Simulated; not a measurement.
Input file:

```yaml
crystal:
  lattice:
    - [3.7599968597, 0.0, 0.0]
    - [0.0, 3.7599968597, 0.0]
    - [0.0, 0.0, 3.7599968597]
  atoms:
    - { symbol: Hf, position: [0.0, 0.0, 0.0] }
    - { symbol: Ir, position: [0.0, 0.5, 0.5] }
    - { symbol: Ir, position: [0.5, 0.0, 0.5] }
    - { symbol: Ir, position: [0.5, 0.5, 0.0] }
basis:
  ecutwfc: 420
kpoints:
  mp_grid: { grid: [12, 12, 12] }
hamiltonian:
  xc: pbesol
scf:
  occupations: { method: gaussian, width: 0.1 }
output:
  forces: true
  stress: true
  eigenvalues: true
  write_density: true
  write_potential: true
  elf: true
  volumetric_format: npy
```

Command:
```bash
dft run input.yaml --threads 1 --pin off --max-ram 2560MiB --backend cpu --events-out ev --progress --plain --runs-dir out
```

Method: DFT PBEsol, scalar-relativistic, plane waves, PAW.

Part of what the program printed, abridged:

```
Pseudopotentials: kind: paw
Pseudopotential: Hf, paw, valence charge 26, recommended cutoff 420 eV (normal)
Pseudopotential: Ir, paw, valence charge 17, recommended cutoff 420 eV (normal)
Functional definition: PBEsol
Crystal: 4 atoms, lattice volume = 53.157 Å³
Basis set: ecut = 420 eV, 1021 PW (Γ), exchange–correlation on 54×54×54 points (8 copies of the dense FFT grid, shifted against one another)
Bands: 47, of which v1, the nominal top of the filled ones, is band 39 counted from 1 (38 counted from 0)
Symmetry: 48 space group operations
Space group: Pm-3m (ITA 221), of the structure as read, at distance tolerance 3.8e-5 Å
k-points: 84 of 1728
Initial density: superposition of atomic densities (neutral atoms: chi_scale 0, normalization atom), corrected by the library's trained network
Initial wavefunctions: pseudopotential atomic-orbital guess
Functional: x = pbesol(κ = 0.804, μ = 0.12345679), c = pbesol(β = 0.046)
SCF iter   1: F=—  HF=-50997.185240 eV  |F-HF|=—  |Δ(HF+E_count)|=         —  Δρ=7.38e-3  dr2=2.84e-2  ethr=1.77e-3  ⟨swp⟩=5.7  Hψ=13103  notcnv=0  defer=28
SCF iter   2: F=—  HF=-50997.182274 eV  |F-HF|=—  |Δ(HF+E_count)|=   2.97e-3  Δρ=4.21e-3  dr2=1.10e-2  ethr=3.68e-5  ⟨swp⟩=1.9  Hψ=5070  notcnv=0  defer=33
SCF iter   3: F=—  HF=-50997.180524 eV  |F-HF|=—  |Δ(HF+E_count)|=   1.75e-3  Δρ=8.53e-4  dr2=3.06e-4  ethr=1.43e-5  ⟨swp⟩=2.1  Hψ=5067  notcnv=0  defer=33
SCF iter   4: F=—  HF=-50997.180244 eV  |F-HF|=—  |Δ(HF+E_count)|=   2.80e-4  Δρ=5.01e-4  dr2=1.97e-4  ethr=3.97e-7  ⟨swp⟩=2.4  Hψ=5791  notcnv=0  defer=33
SCF iter   5: F=—  HF=-50997.180168 eV  |F-HF|=—  |Δ(HF+E_count)|=   7.66e-5  Δρ=1.57e-4  dr2=2.63e-5  ethr=2.56e-7  ⟨swp⟩=2.0  Hψ=5669  notcnv=0  defer=33
SCF iter   6: F=—  HF=-50997.180191 eV  |F-HF|=—  |Δ(HF+E_count)|=   2.37e-5  Δρ=3.04e-5  dr2=6.43e-7  ethr=3.42e-8  ⟨swp⟩=2.0  Hψ=6653  notcnv=0  defer=33
SCF iter   7: F=-50997.180191 eV  HF=-50997.180191 eV  |F-HF|=1.41e-8  |Δ(HF+E_count)|=   2.34e-7  Δρ=3.69e-6  dr2=7.77e-9  ethr=1.30e-10  ⟨swp⟩=11.7  Hψ=26917  notcnv=0
SCF 1 converged in 7 iterations: F = -50997.180191 eV  dr2 = 7.77e-9
  Residual-converged pass: ⟨swp⟩=1.0  Hψ=4287  notcnv=0  max |occ|·‖R‖ = 7.0e-9 eV (tolerance 1.0e-8 eV) dr2=7.77e-9  dr2_onsite=1.05e-8  max |Δocc| = 5.0e-11
SCF converged after 7 iterations
Free energy (F): -50997.180191 eV
Harris-Foulkes:  -50997.180191 eV  (|F-HF|=1.41e-8)
Internal energy: -50997.166020 eV  (E = F + TS)
E sigma→0 (E₀):  -50997.173106 eV
Entropy (-TS):   -0.014171 eV (-3.543 meV/atom)
Fermi energy:    28.746503 eV
--- Per-component energies (eV) ---
  E_band       = 208.999163
  E_kinetic    = 2325.154624
  E_local      = -7073.906214  (includes V_loc(G=0)·N_el)
  E_nonlocal   = -1006.154961
  E_hartree    = 3220.451849
  E_xc         = -1109.830049
  E_vxc        = -1181.658894  (∫ρ·V_xc dr)
  E_paw        = -34079.498376  (= ΣΔE_a)
  E_vpaw       = 704.666495  (= ΣTr[D̂ρ^β])
  E_aug_tail   = 0.000158  (compensation charges beyond the density's cutoff)
  E_ewald      = -13275.429996
  E_core_change = 2.046946  (= ΣΔE_core)
  E_smearing   = -0.014171  (= −TS)
--- Forces (eV/Å), atoms counted from 1 ---
  atom   1  Hf     0.00000000     0.00000000     0.00000000
  atom   2  Ir     0.00000000     0.00000000     0.00000000
  atom   3  Ir     0.00000000     0.00000000     0.00000000
  atom   4  Ir     0.00000000     0.00000000     0.00000000
--- Stress (GPa, compression-positive) ---
       52.804697       0.000000       0.000000
        0.000000      52.804697       0.000000
        0.000000       0.000000      52.804697
  P = ⅓ Tr σ = 52.8047 GPa (528.047 kbar)
--- Band table (eV; the first three rows and the last of 84) ---
  k-point 0: bands = ["-63.4554", "-63.3652", "-63.3652", "-31.9973", "-20.6981", "-20.6981", "-20.6981", "-20.2610", "-20.2610", "-20.2610", "-20.0232", "-20.0232", "-20.0232", "-0.8689", "-0.8689", "-0.8689", "18.1159", "18.1159", "18.1159", "18.1251", "18.1251", "18.1251", "18.1258", "18.1393", "21.0551", "21.1070", "21.1070", "21.7565", "21.7565", "21.7565", "25.9532", "25.9532", "25.9532", "28.7749", "28.7749", "30.4359", "31.1554", "31.1554", "31.1554", "32.1211", "32.1211", "32.1211", "34.3539", "34.3539", "36.5728", "36.5728", "36.5728"]
  k-point 1: bands = ["-63.4540", "-63.3666", "-63.3652", "-31.9975", "-20.6914", "-20.6914", "-20.6869", "-20.2630", "-20.2630", "-20.2618", "-20.0351", "-20.0280", "-20.0280", "-0.8820", "-0.8719", "-0.8719", "18.1133", "18.1150", "18.1150", "18.1211", "18.1239", "18.1247", "18.1247", "18.2618", "21.1303", "21.1907", "21.2062", "21.8057", "21.8442", "21.8442", "25.8628", "26.0139", "26.0139", "28.6571", "28.7921", "30.3006", "30.3764", "30.3764", "31.1559", "31.5477", "32.6357", "32.6357", "34.2494", "34.3862", "36.5160", "36.5160", "36.5443"]
  k-point 2: bands = ["-63.4500", "-63.3706", "-63.3652", "-31.9980", "-20.6724", "-20.6724", "-20.6542", "-20.2696", "-20.2696", "-20.2639", "-20.0700", "-20.0412", "-20.0412", "-0.9174", "-0.8800", "-0.8800", "18.1065", "18.1118", "18.1123", "18.1123", "18.1189", "18.1238", "18.1238", "18.6190", "21.3188", "21.4528", "21.4955", "21.9501", "22.1049", "22.1049", "25.6080", "26.1869", "26.1869", "28.3206", "28.8323", "29.2136", "29.2136", "29.9045", "30.3050", "31.1573", "32.8312", "32.8312", "33.9661", "34.1630", "36.4752", "36.7552", "36.7552"]
  k-point 83: bands = ["-63.3949", "-63.3949", "-63.3949", "-31.9921", "-20.9235", "-20.6298", "-20.6298", "-20.6298", "-20.0621", "-20.0621", "-20.0289", "-20.0289", "-20.0289", "-0.9239", "-0.9239", "-0.9239", "18.1142", "18.1142", "18.1142", "18.1183", "18.1226", "18.1226", "18.1226", "20.9162", "20.9162", "20.9162", "21.6505", "24.9116", "24.9116", "24.9116", "25.8493", "25.8493", "25.8493", "26.6678", "26.6678", "28.4166", "29.8778", "29.8778", "29.8778", "30.4797", "30.4797", "30.4797", "33.4705", "33.4705", "33.4705", "35.2414", "35.2414"]
```

Self-consistency was reached.

The run took 16 s on 1 thread of Arm Neoverse V1, on a shared host, peak memory 0.43 GiB.

Spin–orbit coupling is left out, which can shift energies with elements as heavy as these.